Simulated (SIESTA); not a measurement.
Crystal: GaAs.

```xyz
4
Lattice="3.9936 0.0000 0.0000 -1.9968 3.4586 0.0000 0.0000 0.0000 6.5861" Properties=species:S:1:pos:R:3 pbc="T T T"
As    1.9968    1.1529    5.7564
As    0.0000    2.3057    2.4633
Ga    1.9968    1.1529    3.2929
Ga    0.0000    2.3057    6.5860
```

Measurements of this composition are mostly on another form, of space group No. 216.

Base run:

| Item | Value |
| --- | --- |
| Program | SIESTA 5.4.2 |
| Functional | vdW-DF-cx |
| Potentials or basis | PseudoDojo 0.4 standard (PBE files) |
| Basis | DZP (energy shift 0.003 Ry; two zetas on semicore shells) |
| Grid cutoff | 800 Ry |
| Energy shift | 0.003 Ry |
| k mesh | 8 × 8 × 4 |
| Occupations | fermi-dirac, width 0.05 eV |
| Spin | no spin polarisation |

Its results: band gap on the k mesh 0.45 eV, direct; pressure 1.8 GPa; largest force 0.051 eV/Å.

Problem. The run is repeated on the same cell with these changes: functional from vdW-DF-cx to LDA; potentials or basis from PseudoDojo 0.4 standard (PBE files) to PseudoDojo 0.4 standard (LDA files). What comes out?

Solution. Band gap on the k mesh 0.31 eV, direct; pressure -1.7 GPa; largest force 0.032 eV/Å.

Caveats: the basis of atomic orbitals isn't converged, which shifts pressures, moduli and gaps; the potentials were made for another functional, which shifts forces and pressure (some runs).

Wall time of the runs with 4 atoms in the input: LDA band structure, 96 s on one thread of AMD EPYC 9R45 (Zen 5); vdW-DF-cx band structure, 12 min on one thread of Intel Xeon at 2.5 GHz (Skylake/Cascade Lake). Launch command of the longer: `siesta GaAs.fdf > GaAs.out 2>&1`. Each time covers all that its run computed. The hosts were shared, so the times are rough.
